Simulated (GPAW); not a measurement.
# TaW (Cmmm) in GPAW: further runs

Aim: see how the results for TaW move with the level of theory and the settings. Levels: PBEsol+D3(BJ), PBEsol+D3(BJ)+ATM, PBEsol+D4. Tasks: relaxation of cell and atoms.

All numbers are computed with GPAW 26.7.0; they aren't measurements. Logs are shortened: lines on timing, memory, paths and dates and some standing lists are left out, and cuts for length are marked. The log counts tension as positive stress, the text compression.

## Step 1: Starting point

Symmetry: Cmmm, No. 65, orthorhombic system. The conventional cell has a = 3.228 Å, b = 4.614 Å, c = 4.521 Å, α = 90.00°, β = 90.00°, γ = 90.00°. W (site symmetry mmm) is surrounded by 4 Ta at 2.78 Å and 4 W at 2.82 Å. Ta (site symmetry mmm) has 4 W at 2.78 Å and 4 Ta at 2.82 Å as nearest neighbours.

The cell comes from a database or a generator and needn't be the stable form of this composition.

## Step 2: Relaxation of cell and atoms, PBEsol+D3(BJ)

Contents of run.py:

```python
from ase import Atoms
from ase.calculators.mixing import SumCalculator
from ase.filters import FrechetCellFilter
from ase.io import write
from ase.optimize import BFGS
from dftd3.ase import DFTD3
from gpaw import GPAW, PW, setup_paths

setup_paths.insert(0, '.')

atoms = Atoms(['W', 'Ta'],
              cell=[[1.61412879, -2.3070255, 0.0],
                    [1.61412879, 2.3070255, 0.0],
                    [0.0, 0.0, 4.52139841]],
              scaled_positions=[[0.5, 0.5, 0.5],
                                [0.0, 0.0, 0.0]],
              pbc=True)

calc = GPAW(mode=PW(600),
            xc='PBEsol',
            kpts={'size': (7, 7, 5), 'gamma': True},
            occupations={'name': 'fermi-dirac', 'width': 0.05},
            nbands=26,
            convergence={'density': 1e-05, 'forces': 0.0001},
            maxiter=150,
            txt='gpaw.txt')
atoms.calc = SumCalculator([calc, DFTD3(method='pbesol', damping='d3bj')])
opt = BFGS(FrechetCellFilter(atoms), trajectory='relax.traj', logfile='-')
done = opt.run(fmax=0.02, steps=60)
calc.write('gs.gpw')
write('result.traj', atoms)
print('Converged:', done)
print('Cell:', atoms.cell.cellpar().round(4))
print('Volume:', round(atoms.get_volume(), 4))
print(atoms.get_scaled_positions().round(5))
```

Potentials or basis: PAW data sets generated in the run's folder for this functional, pw.

Launch:

```sh
> gpaw-setup -f PBEsol Ta W
> OMP_NUM_THREADS=1 python run.py
```

gpaw.txt:

```text
__  _  _
 | _ |_)|_||  |
 |__||  | ||/\| - 26.7.0

Input parameters:
  mode=PW(ecut=600.0),
  convergence={'density': 1e-05, 'forces': 0.0001},
  kpts=MonkhorstPack(size=(7, 7, 5), gamma=True),
  maxiter=150,
  nbands=26,
  occupations=Occupations(name='fermi-dirac', width=0.05),
  xc=XC(name='PBEsol')

Diagonalizing LCAO Hamiltonian
Converting LCAO to pw mode

           W

       Ta

Atoms  # Å, Bohr magnetons
|   | symbol |        x |        y |        z |    initial magnetic moments |
|---|--------|----------|----------|----------|-----------------------------|
| 0 |      W | 1.614129 | 0.000000 | 2.260699 | ( 0.0000,  0.0000,  0.0000) |
| 1 |     Ta | 0.000000 | 0.000000 | 0.000000 | ( 0.0000,  0.0000,  0.0000) |

Unit cell  # Å
| periodic |        x |         y |        z |  lengths |     angles |
|----------|----------|-----------|----------|----------|------------|
|      yes | 1.614129 | -2.307025 | 0.000000 | 2.815631 |  90.000000 |
|      yes | 1.614129 |  2.307025 | 0.000000 | 2.815631 |  90.000000 |
|      yes | 0.000000 |  0.000000 | 4.521398 | 4.521398 | 110.042268 |

Number of symmetries: 8
Symmetry operations  # r_c * U_cc + t_c -> r_c
|   | kind |            matrix            |
|---|------|------------------------------|
| 0 |  E   |  1, 0, 0,  0, 1, 0,  0, 0, 1 |
| 1 |  σ   |  1, 0, 0,  0, 1, 0,  0, 0,-1 |
| 2 |  σ   |  0, 1, 0,  1, 0, 0,  0, 0, 1 |
| 3 |  C2  |  0, 1, 0,  1, 0, 0,  0, 0,-1 |
| 4 |  σ   |  0,-1, 0, -1, 0, 0,  0, 0, 1 |
| 5 |  C2  |  0,-1, 0, -1, 0, 0,  0, 0,-1 |
| 6 |  C2  | -1, 0, 0,  0,-1, 0,  0, 0, 1 |
| 7 |  i   | -1, 0, 0,  0,-1, 0,  0, 0,-1 |
[... 192 lines left out ...]
No gap
No difference between direct/indirect transitions

Stress tensor  # eV/Ang^3
|        x |        y |        z |
|----------|----------|----------|
| 0.032704 | 0.000000 | 0.000000 |
| 0.000000 | 0.031968 | 0.000000 |
| 0.000000 | 0.000000 | 0.023749 |

Forces  # eV/Ang
|        x |       y |       z |
|----------|---------|---------|
| -0.00000 | 0.00000 | 0.00000 |  # W    0
|  0.00000 | 0.00000 | 0.00000 |  # Ta   1
[... 5 lines left out ...]
       Ta

Atoms  # Å, Bohr magnetons
|   | symbol |         x |         y |        z |    initial magnetic moments |
[... 238 lines left out ...]
|---|--------|-----------|----------|----------|-----------------------------|
| 0 |      W |  1.587267 | 0.000000 | 2.230132 | ( 0.0000,  0.0000,  0.0000) |
| 1 |     Ta | -0.000000 | 0.000000 | 0.000000 | ( 0.0000,  0.0000,  0.0000) |

Unit cell  # Å
| periodic |         x |         y |        z |  lengths |     angles |
|----------|-----------|-----------|----------|----------|------------|
|      yes |  1.587267 | -2.268829 | 0.000000 | 2.768935 |  90.000000 |
|      yes |  1.587267 |  2.268829 | 0.000000 | 2.768935 |  90.000000 |
|      yes | -0.000000 |  0.000000 | 4.460264 | 4.460264 | 110.046930 |

Number of symmetries: 8
Symmetry operations  # r_c * U_cc + t_c -> r_c
|   | kind |            matrix            |
|---|------|------------------------------|
| 0 |  E   |  1, 0, 0,  0, 1, 0,  0, 0, 1 |
| 1 |  σ   |  1, 0, 0,  0, 1, 0,  0, 0,-1 |
| 2 |  σ   |  0, 1, 0,  1, 0, 0,  0, 0, 1 |
| 3 |  C2  |  0, 1, 0,  1, 0, 0,  0, 0,-1 |
| 4 |  σ   |  0,-1, 0, -1, 0, 0,  0, 0, 1 |
| 5 |  C2  |  0,-1, 0, -1, 0, 0,  0, 0,-1 |
| 6 |  C2  | -1, 0, 0,  0,-1, 0,  0, 0, 1 |
| 7 |  i   | -1, 0, 0,  0,-1, 0,  0, 0,-1 |
[... 194 lines left out ...]
Stress tensor  # eV/Ang^3
|         x |         y |         z |
|-----------|-----------|-----------|
| -0.046997 |  0.000000 |  0.000000 |
|  0.000000 | -0.045990 |  0.000000 |
|  0.000000 |  0.000000 | -0.056699 |

Forces  # eV/Ang
|       x |       y |       z |
|---------|---------|---------|
| 0.00000 | 0.00000 | 0.00000 |  # W    0
| 0.00000 | 0.00000 | 0.00000 |  # Ta   1

Interpolating wave functions to new cell

           W

       Ta

Atoms  # Å, Bohr magnetons
|   | symbol |         x |        y |        z |    initial magnetic moments |
|---|--------|-----------|----------|----------|-----------------------------|
| 0 |      W |  1.587041 | 0.000000 | 2.232216 | ( 0.0000,  0.0000,  0.0000) |
| 1 |     Ta | -0.000000 | 0.000000 | 0.000000 | ( 0.0000,  0.0000,  0.0000) |

Unit cell  # Å
| periodic |         x |         y |        z |  lengths |     angles |
|----------|-----------|-----------|----------|----------|------------|
|      yes |  1.587041 | -2.268254 | 0.000000 | 2.768334 |  90.000000 |
|      yes |  1.587041 |  2.268254 | 0.000000 | 2.768334 |  90.000000 |
|      yes | -0.000000 | -0.000000 | 4.464431 | 4.464431 | 110.040972 |

Number of symmetries: 8
Symmetry operations  # r_c * U_cc + t_c -> r_c
|   | kind |            matrix            |
|---|------|------------------------------|
| 0 |  E   |  1, 0, 0,  0, 1, 0,  0, 0, 1 |
| 1 |  σ   |  1, 0, 0,  0, 1, 0,  0, 0,-1 |
| 2 |  σ   |  0, 1, 0,  1, 0, 0,  0, 0, 1 |
| 3 |  C2  |  0, 1, 0,  1, 0, 0,  0, 0,-1 |
| 4 |  σ   |  0,-1, 0, -1, 0, 0,  0, 0, 1 |
| 5 |  C2  |  0,-1, 0, -1, 0, 0,  0, 0,-1 |
| 6 |  C2  | -1, 0, 0,  0,-1, 0,  0, 0, 1 |
| 7 |  i   | -1, 0, 0,  0,-1, 0,  0, 0,-1 |
[... 209 lines left out ...]
       Ta

Atoms  # Å, Bohr magnetons
|   | symbol |         x |        y |         z |    initial magnetic moments |
|---|--------|-----------|----------|-----------|-----------------------------|
| 0 |      W |  1.584010 | 0.000000 |  2.243891 | ( 0.0000,  0.0000,  0.0000) |
| 1 |     Ta | -0.000000 | 0.000000 | -0.000000 | ( 0.0000,  0.0000,  0.0000) |

Unit cell  # Å
| periodic |         x |         y |         z |  lengths |     angles |
|----------|-----------|-----------|-----------|----------|------------|
|      yes |  1.584010 | -2.262332 | -0.000000 | 2.761745 |  90.000000 |
|      yes |  1.584010 |  2.262332 | -0.000000 | 2.761745 |  90.000000 |
|      yes | -0.000000 |  0.000000 |  4.487782 | 4.487782 | 110.003111 |
[... 223 lines left out ...]
       Ta

Atoms  # Å, Bohr magnetons
|   | symbol |        x |        y |         z |    initial magnetic moments |
|---|--------|----------|----------|-----------|-----------------------------|
| 0 |      W | 1.583270 | 0.000000 |  2.245355 | ( 0.0000,  0.0000,  0.0000) |
| 1 |     Ta | 0.000000 | 0.000000 | -0.000000 | ( 0.0000,  0.0000,  0.0000) |

Unit cell  # Å
| periodic |         x |         y |         z |  lengths |     angles |
|----------|-----------|-----------|-----------|----------|------------|
|      yes |  1.583270 | -2.260752 | -0.000000 | 2.760026 |  90.000000 |
|      yes |  1.583270 |  2.260752 | -0.000000 | 2.760026 |  90.000000 |
|      yes | -0.000000 |  0.000000 |  4.490710 | 4.490710 | 109.990671 |
[... 206 lines left out ...]
Stress tensor  # eV/Ang^3
|         x |         y |         z |
|-----------|-----------|-----------|
| -0.048474 |  0.000000 |  0.000000 |
|  0.000000 | -0.047363 |  0.000000 |
|  0.000000 |  0.000000 | -0.047924 |

Forces  # eV/Ang
|        x |        y |       z |
|----------|----------|---------|
|  0.00000 | -0.00000 | 0.00000 |  # W    0
| -0.00000 |  0.00000 | 0.00000 |  # Ta   1

# Writing to gs.gpw (mode='')
```

Run time: 64 s. Hardware: 1 thread of Intel Xeon 6975P-C (Granite Rapids), shared host; peak memory 0.24 GiB.

Results:

* Free energy: -24.7115 eV
* Relaxed volume: 16.07 Å³/atom
* Relaxed cell: a = 2.760 Å, b = 2.760 Å, c = 4.491 Å, α = 90.00°, β = 90.00°, γ = 109.99°
* Space group after relaxing (to 0.05 Å): Cmmm (No. 65)
* Energy gained by relaxing: 29.6 meV/atom
* Ionic steps: 6
* Pressure after relaxing: 0.0 GPa
* Band gap on the k mesh: none (metal or under the smearing width)
* Dispersion energy per atom: -0.773 eV

Step by step:
```csv
step,energy change (eV),largest force (eV/Å),pressure (GPa),volume (Å³)
1,0.0000,0.0000,-11.76,33.67
2,-0.0470,0.0000,-5.26,32.79
3,-0.0579,0.0000,0.26,32.12
4,-0.0582,0.0000,0.09,32.14
5,-0.0591,0.0000,-0.18,32.16
6,-0.0591,0.0000,-0.05,32.15
```

Final structure:
```
W Ta
1.0
     1.58327   -2.26075    0.00000
     1.58327    2.26075    0.00000
     0.00000    0.00000    4.49071
W Ta
1 1
Direct
  0.50000 0.50000 0.50000
  0.00000 0.00000 0.00000
```

Levels at points of the mesh, in eV from the Fermi level:
```csv
k point,band 12,band 13,band 14,band 15,band 16,band 17
"(0.00, 0.00, 0.00)",0.00,0.01,0.28,1.79,2.89,3.20
```

Caveat: the real-space grid changes only in steps as the cell moves; pairwise dispersion overbinds metals, which lowers pressure and volume.

## Step 3: Relaxation of cell and atoms, PBEsol+D3(BJ)+ATM

run.py: that of step 2 with these lines changed.

```diff
@@ -26,3 +26,3 @@
             txt='gpaw.txt')
-atoms.calc = SumCalculator([calc, DFTD3(method='pbesol', damping='d3bj')])
+atoms.calc = SumCalculator([calc, DFTD3(damping='d3bj', params_tweaks=dict(method='pbesol', atm=True))])
 opt = BFGS(FrechetCellFilter(atoms), trajectory='relax.traj', logfile='-')
```

Potentials or basis: PAW data sets generated in the run's folder for this functional, pw.

Launch:

```sh
> gpaw-setup -f PBEsol Ta W
> OMP_NUM_THREADS=1 python run.py
```

Run time: 58 s. Hardware: 1 thread of Intel Xeon 6975P-C (Granite Rapids), shared host; peak memory 0.26 GiB.

Results (log left out):

| Property | Result |
| --- | --- |
| Free energy | -24.5560 eV |
| Relaxed volume | 16.17 Å³/atom |
| Relaxed cell | a = 2.767 Å, b = 2.767 Å, c = 4.496 Å, α = 90.00°, β = 90.00°, γ = 110.02° |
| Space group after relaxing (to 0.05 Å) | Cmmm (No. 65) |
| Energy gained by relaxing | 23.1 meV/atom |
| Ionic steps | 5 |
| Pressure after relaxing | -0.1 GPa |
| Band gap on the k mesh | none (metal or under the smearing width) |
| Dispersion energy per atom | -0.691 eV |

Stress tensor (GPa, compression positive):
```
-0.03  0.00  0.00
 0.00 -0.17  0.00
 0.00  0.00  0.00
```

The path:
```
step  energy change (eV)  largest force (eV/Å)  pressure (GPa)  volume (Å³)
   1              0.0000                0.0000          -10.42        33.67
   2             -0.0367                0.0000           -4.59        32.89
   3             -0.0451                0.0000            0.21        32.31
   4             -0.0453                0.0000            0.10        32.32
   5             -0.0461                0.0000           -0.07        32.33
```

Final structure:
```
W Ta
1.0
     1.58643   -2.26645    0.00000
     1.58643    2.26645    0.00000
     0.00000    0.00000    4.49581
W Ta
1 1
Cartesian
  1.5864 0.0000 2.2479
  0.0000 0.0000 0.0000
```

Levels at points of the mesh, in eV from the Fermi level:
| k point | band 11 | band 12 | band 13 | band 14 | band 15 | band 16 | band 17 | band 18 |
| --- | --- | --- | --- | --- | --- | --- | --- | --- |
| (0.00, 0.00, 0.00) | -2.36 | 0.00 | 0.01 | 0.30 | 1.78 | 2.87 | 3.18 | 4.12 |

Caveat: the real-space grid changes only in steps as the cell moves; pairwise dispersion overbinds metals, which lowers pressure and volume. Spin-orbit coupling is left out, which matters for the levels of Ta, W.

## Step 4: Relaxation of cell and atoms, PBEsol+D4

run.py: that of step 3 with these lines changed.

```diff
@@ -5,3 +5,3 @@
 from ase.optimize import BFGS
-from dftd3.ase import DFTD3
+from dftd4.ase import DFTD4
 from gpaw import GPAW, PW, setup_paths
@@ -26,3 +26,3 @@
             txt='gpaw.txt')
-atoms.calc = SumCalculator([calc, DFTD3(damping='d3bj', params_tweaks=dict(method='pbesol', atm=True))])
+atoms.calc = SumCalculator([calc, DFTD4(method='pbesol')])
 opt = BFGS(FrechetCellFilter(atoms), trajectory='relax.traj', logfile='-')
```

Potentials or basis: PAW data sets generated in the run's folder for this functional, pw.

Launch:

```sh
> gpaw-setup -f PBEsol Ta W
> OMP_NUM_THREADS=1 python run.py
```

gpaw.txt:

```text
__  _  _
 | _ |_)|_||  |
 |__||  | ||/\| - 26.7.0

Input parameters:
  mode=PW(ecut=600.0),
  convergence={'density': 1e-05, 'forces': 0.0001},
  kpts=MonkhorstPack(size=(7, 7, 5), gamma=True),
  maxiter=150,
  nbands=26,
  occupations=Occupations(name='fermi-dirac', width=0.05),
  xc=XC(name='PBEsol')

Diagonalizing LCAO Hamiltonian
Converting LCAO to pw mode

           W

       Ta

Atoms  # Å, Bohr magnetons
|   | symbol |        x |        y |        z |    initial magnetic moments |
|---|--------|----------|----------|----------|-----------------------------|
| 0 |      W | 1.614129 | 0.000000 | 2.260699 | ( 0.0000,  0.0000,  0.0000) |
| 1 |     Ta | 0.000000 | 0.000000 | 0.000000 | ( 0.0000,  0.0000,  0.0000) |

[... 891 lines left out ...]
  Free energy:     -23.184258
  Extrapolated:    -23.178284
[... 48 lines left out ...]
       Ta

Atoms  # Å, Bohr magnetons
|   | symbol |        x |         y |        z |    initial magnetic moments |
|---|--------|----------|-----------|----------|-----------------------------|
| 0 |      W | 1.592639 |  0.000000 | 2.255954 | ( 0.0000,  0.0000,  0.0000) |
| 1 |     Ta | 0.000000 | -0.000000 | 0.000000 | ( 0.0000,  0.0000,  0.0000) |

Unit cell  # Å
| periodic |         x |         y |         z |  lengths |     angles |
|----------|-----------|-----------|-----------|----------|------------|
|      yes |  1.592639 | -2.276702 | -0.000000 | 2.778465 |  90.000000 |
|      yes |  1.592639 |  2.276702 | -0.000000 | 2.778465 |  90.000000 |
|      yes | -0.000000 | -0.000000 |  4.511908 | 4.511908 | 110.051496 |

Number of symmetries: 8
Symmetry operations  # r_c * U_cc + t_c -> r_c
|   | kind |            matrix            |
|---|------|------------------------------|
| 0 |  E   |  1, 0, 0,  0, 1, 0,  0, 0, 1 |
| 1 |  σ   |  1, 0, 0,  0, 1, 0,  0, 0,-1 |
| 2 |  σ   |  0, 1, 0,  1, 0, 0,  0, 0, 1 |
| 3 |  C2  |  0, 1, 0,  1, 0, 0,  0, 0,-1 |
| 4 |  σ   |  0,-1, 0, -1, 0, 0,  0, 0, 1 |
| 5 |  C2  |  0,-1, 0, -1, 0, 0,  0, 0,-1 |
| 6 |  C2  | -1, 0, 0,  0,-1, 0,  0, 0, 1 |
| 7 |  i   | -1, 0, 0,  0,-1, 0,  0, 0,-1 |
[... 193 lines left out ...]
Stress tensor  # eV/Ang^3
|         x |         y |         z |
|-----------|-----------|-----------|
| -0.016957 |  0.000000 |  0.000000 |
|  0.000000 | -0.016477 |  0.000000 |
|  0.000000 |  0.000000 | -0.016957 |

Forces  # eV/Ang
|       x |       y |       z |
|---------|---------|---------|
| 0.00000 | 0.00000 | 0.00000 |  # W    0
| 0.00000 | 0.00000 | 0.00000 |  # Ta   1

# Writing to gs.gpw (mode='')
```

stdout:

```text
Step          Energy          fmax
BFGS:    0      -23.745812        0.818222
BFGS:    1      -23.763691        0.380711
BFGS:    2      -23.767849        0.105544
BFGS:    3      -23.768021        0.092653
BFGS:    4      -23.768663        0.004668
Converged: True
Cell: [  2.7785   2.7785   4.5119  90.      90.     110.0515]
Volume: 32.72
[[0.5 0.5 0.5]
 [0.  0.  0. ]]
```

Run time: 57 s. Hardware: 1 thread of Intel Xeon 6975P-C (Granite Rapids), shared host; peak memory 0.23 GiB.

Results:

```
Free energy                            : -23.7746 eV
Relaxed volume                         : 16.36 Å³/atom
Relaxed cell                           : a = 2.778 Å, b = 2.778 Å, c = 4.512 Å, α = 90.00°, β = 90.00°, γ = 110.05°
Space group after relaxing (to 0.05 Å) : Cmmm (No. 65)
Energy gained by relaxing              : 11.4 meV/atom
Ionic steps                            : 5
Pressure after relaxing                : 0.0 GPa
Band gap on the k mesh                 : none (metal or under the smearing width)
Dispersion energy per atom             : -0.295 eV
```

Stress tensor (GPa, compression positive):
```
 0.03  0.00  0.00
 0.00 -0.05  0.00
 0.00  0.00  0.04
```

The path:
```
step  energy change (eV)  largest force (eV/Å)  pressure (GPa)  volume (Å³)
   1              0.0000                0.0000           -7.27        33.67
   2             -0.0179                0.0000           -3.17        33.13
   3             -0.0220                0.0000            0.14        32.71
   4             -0.0222                0.0000            0.12        32.71
   5             -0.0229                0.0000            0.01        32.72
```

Final structure:
```cif
data_structure
_symmetry_space_group_name_H-M 'P 1'
_symmetry_Int_Tables_number 1
_cell_length_a 2.7785
_cell_length_b 2.7785
_cell_length_c 4.5119
_cell_angle_alpha 90.000
_cell_angle_beta 90.000
_cell_angle_gamma 110.051
_cell_volume 32.72
loop_
_atom_site_label
_atom_site_type_symbol
_atom_site_fract_x
_atom_site_fract_y
_atom_site_fract_z
_atom_site_occupancy
W1 W 0.50000 0.50000 0.50000 1
Ta1 Ta 0.00000 0.00000 0.00000 1
```

Levels at points of the mesh, in eV from the Fermi level:
```
           k point  band 10  band 11  band 12  band 13  band 14  band 15  band 16  band 17  band 18  band 19
(0.00, 0.00, 0.00)    -5.09    -2.31     0.00     0.02     0.31     1.73     2.83     3.14     4.07     4.92
```

Caveat: the real-space grid changes only in steps as the cell moves; pairwise dispersion overbinds metals, which lowers pressure and volume. The run has no spin-orbit coupling, so splittings on Ta, W are missing.

## Step 5: Overview

```csv
level,gap on the mesh (eV),pressure (GPa),relaxed volume (Å³/atom)
PBEsol+D3(BJ),none,0.0,16.07
PBEsol+D3(BJ)+ATM,none,-0.1,16.17
PBEsol+D4,none,0.0,16.36
```

Alike in all rows: task relaxation of cell and atoms; potentials or basis PAW data sets generated in the run's folder for this functional, pw; no spin polarisation; cell relaxed; k mesh 7 × 7 × 5; cutoff (eV) 600; smearing fermi-dirac 0.05 eV.

Caveats: the real-space grid changes only in steps as the cell moves; pairwise dispersion overbinds metals, which lowers pressure and volume.

Total energies depend on the potentials used, so only differences within one code and one set of settings carry meaning.
